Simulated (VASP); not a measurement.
A calculation with VASP 6.6.1 of RbCl (ASE script, structure typed inline):

File run.py:

```python
from ase import Atoms
from ase.calculators.vasp import Vasp
from ase.dft.bandgap import bandgap

atoms = Atoms(
    ['Rb', 'Cl'],
    cell=[[3.93597051, 0.0, 0.0], [0.0, 3.93597051, 0.0], [0.0, 0.0, 3.93597051]],
    scaled_positions=[[0.0, 0.0, 0.0], [0.5, 0.5, 0.5]],
    pbc=True,
)
calc = Vasp(
    directory='calc',
    xc='pbe',
    pp='PBE',
    setups='recommended',
    pp_version='54',
    prec='Accurate',
    encut=520,
    ediff=1e-06,
    ismear=0,
    sigma=0.05,
    lreal=False,
    lasph=True,
    nelm=60,
    algo='Normal',
    isif=2,
    lwave=False,
    lcharg=True,
    lelf=True,
    lvhar=True,
    kpts=[7, 7, 7],
    gamma=True,
    nbands=15,
)
atoms.calc = calc

print('energy (eV):', atoms.get_potential_energy())
print('free energy (eV):', atoms.get_potential_energy(force_consistent=True))
print('forces (eV/A):')
print(atoms.get_forces())
print('stress (eV/A^3, Voigt):', atoms.get_stress())
print('Fermi level (eV):', calc.get_fermi_level())
gap, top, bottom = bandgap(calc)
print('band gap (eV):', gap, 'from (spin, k, band)', top, 'to', bottom)
```

Potentials or basis: VASP PAW PBE potentials, release 54 (Rb_sv, Cl).

Launch:

```console
$ python run.py
```

Measurements of this composition are mostly on another form, of space group No. 225.

Question: Write the same calculation in another form: native input, structure from a POSCAR.

Answer: As run:

Contents of INCAR:

```
SYSTEM = RbCl
ALGO     = Normal         ! electronic algorithm
EDIFF    = 1E-7           ! SCF threshold, eV
ENCUT    = 520            ! plane-wave cutoff, eV
GGA      = PE             ! functional
ISIF     = 2              ! what is computed and relaxed
ISMEAR   = 0              ! smearing method
LASPH    = .TRUE.         ! aspherical terms in the spheres
LCHARG   = .FALSE.        ! write CHGCAR
LREAL    = .FALSE.        ! projectors in reciprocal space
LWAVE    = .FALSE.        ! write WAVECAR
NBANDS   = 15             ! bands
NELM     = 60             ! most SCF steps
PREC     = Accurate       ! precision mode
SIGMA    = 0.05           ! smearing width, eV
```

The input KPOINTS:

```
k-points
0
G
  7 7 7
  0 0 0
```

POSCAR

```
RbCl
1.0
    3.9359705100      0.0000000000      0.0000000000
    0.0000000000      3.9359705100      0.0000000000
    0.0000000000      0.0000000000      3.9359705100
Rb Cl
1 1
Cartesian
    0.0000000000      0.0000000000      0.0000000000
    1.9679852550      1.9679852550      1.9679852550
```

Potentials or basis: VASP PAW PBE potentials, release 54 (Rb_sv, Cl).

Launch:

```sh
$ cat potpaw_PBE.54/Rb_sv/POTCAR potpaw_PBE.54/Cl/POTCAR > POTCAR
$ mpirun -np 1 vasp_std > vasp.out
```

Both were run:

|  | ASE script, structure typed inline | native input, structure from a POSCAR |
| --- | --- | --- |
| Pressure | 0.9 GPa | 0.9 GPa |
| Band gap on the k mesh | 4.99 eV, indirect (least direct gap 5.06 eV) | 4.99 eV, indirect (least direct gap 5.06 eV) |

Keys that steer only the numerical path or the files written may differ.

Caveat: an odd mesh through Γ misses points on the zone boundary, where band edges often lie.

Time and hardware: of two timed runs behind this (PBE single point; inputs of 2 atoms), the shorter took 18 s of wall time and the longer 21 s, on one MPI rank of Intel Xeon Platinum 8488C (Sapphire Rapids). The hosts were shared with other jobs, which can slow a run.
